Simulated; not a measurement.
Runs of the program on LuN. It takes space group Fm-3m (No. 225, cubic). Conventional cell: a = 4.766 Å, b = 4.766 Å, c = 4.766 Å, α = 90.00°, β = 90.00°, γ = 90.00°. Around Lu (site symmetry m-3m) lie 6 N at 2.38 Å. N (site symmetry m-3m) has 6 Lu at 2.38 Å as nearest neighbours.

```csv
task,level,spin,cell,k mesh,cutoff (eV),smearing,points for each segment of the path,gap on the mesh (eV),pressure (GPa),relaxed volume (Å³/atom)
relaxation of cell and atoms,PBEsol,off,relaxed,10 × 10 × 10,420,fermi-dirac 0.05 eV,-,none,0.0,12.99
relaxation of cell and atoms,LDA,off,relaxed,10 × 10 × 10,420,fermi-dirac 0.05 eV,-,none,0.0,12.62
single point,PBE,off,as given,10 × 10 × 10,420,gaussian 0.012 eV,-,-,-0.5,-
relaxation of cell and atoms,revPBE,off,relaxed,10 × 10 × 10,420,fermi-dirac 0.05 eV,-,(b),0.0,13.75
band structure,PBEsol,"SOC, no magnetisation",as given,7 × 7 × 7,420,fermi-dirac 0.05 eV,14,none,-7.5,-
band structure,RPBE,off,as given,10 × 10 × 10,420,fermi-dirac 0.05 eV,14,none,3.8,-
relaxation of cell and atoms,RPBE,off,relaxed,10 × 10 × 10,420,fermi-dirac 0.05 eV,-,0.05,0.0,(a)
band structure,r2SCAN,off,as given,10 × 10 × 10,500,fermi-dirac 0.05 eV,14,0.27,-3.3,-
relaxation of cell and atoms,BLYP,off,relaxed,10 × 10 × 10,420,fermi-dirac 0.05 eV,-,0.16,0.0,13.95
band structure,PBEsol,off,as given,10 × 10 × 10,420,fermi-dirac 0.05 eV,14,none,-6.9,-
band structure,revPBE,off,as given,10 × 10 × 10,420,fermi-dirac 0.05 eV,14,none,2.6,-
band structure,LDA,"SOC, no magnetisation",as given,7 × 7 × 7,420,fermi-dirac 0.05 eV,14,none,-12.6,-
```

Alike in all rows: potentials or basis built-in PAW.

Problem. Estimate the missing entries.

Solution. (a) 13.84; (b) 0.01.

Caveats: the PAW data sets come from PBE, with cores solved anew for the run's functional, which leaves a small shift of forces and pressure (some runs); spin-orbit coupling is left out, which moves the levels of the heavy elements (some runs); the plane-wave basis is chosen anew once the cell has moved, so the energies of steps on either side of that aren't comparable (some runs).

A k mesh can miss the band edges, and rows without SOC leave out spin-orbit coupling on Lu.

A gap of «none» marks a metal or a gap under the smearing width.

Time and hardware: 12 timed runs behind this (inputs of 2 atoms) took 0.99 to 10 s of wall time each (median 4.6 s), on 2 threads of Intel Xeon Platinum 8488C (Sapphire Rapids). For example: PBE single point, 0.99 s; RPBE band structure, 1.6 s; revPBE cell relaxation, 3.4 s; BLYP cell relaxation, 5.3 s; LDA cell relaxation, 6.2 s; PBEsol band structure with spin-orbit coupling, 10 s. Launch command: `dft run input.yaml --threads 2 --pin off --max-ram 5632MiB --backend cpu --events-out ev --progress --plain --runs-dir out`. This isn't a like-for-like benchmark. The hosts were shared, and the program was a development build.
